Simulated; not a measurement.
**²³¹Pa nuclear quadrupole resonance in K2PaF7**

Cell: a structure deposited in the COD, ions relaxed with PBE at fixed cell.

Space group C2/c (No. 15); a = 13.7600, b = 6.7420, c = 8.1450 Å, β = 125.17°.

| site | Wyckoff | site symmetry | x | y | z |
| --- | --- | --- | --- | --- | --- |
| K | 8f | 1 | 0.3254 | 0.0074 | 0.2551 |
| Pa | 4e | 2 | 0.5000 | 0.5244 | 0.2500 |
| F7 | 4e | 2 | 0.5000 | 0.8522 | 0.2500 |
| F9 | 8f | 1 | 0.5763 | 0.6363 | 0.5670 |
| F13 | 8f | 1 | 0.3867 | 0.2761 | 0.0670 |
| F17 | 8f | 1 | 0.8220 | 0.1161 | 0.1465 |

One atom of each set is listed; the run and its k-mesh use a cell of 20 atoms with edges of 7.66, 7.66, 8.14 Å.

Level of theory: DFT, PBE, plane waves and PAW, scalar-relativistic, 420 eV cutoff, Γ-centred 4×4×3 k-points, Fermi–Dirac smearing 0.02 eV.

²³¹Pa: I = 3/2, Q = -1720 mb (year-2017 value). Static lattice, zero field.

Q: Predict the zero-field ²³¹Pa lines of each site.

A: For I = 3/2 there is one line, ν = (|C_Q|/2)(1 + η²/3)^½.

```
site  atoms  V_zz (10²¹ V/m²)  C_Q (MHz)     η  line frequencies (MHz)
  Pa      2              49.6      -2065  0.33                    1051
```

Spin–orbit coupling is left out, which shifts gradients on Pa by tens of per cent.

Time and hardware: a run of the calculation behind this (20 atoms in its input) took 90 s of wall time on one thread of Intel Xeon 6975P-C (Granite Rapids). The command was `dft run input.yaml --threads 1 --pin off --max-ram 3072MiB --backend cpu --events-out ev --progress --plain --runs-dir out`. The host was shared, so the time is rough. The program was a development build.
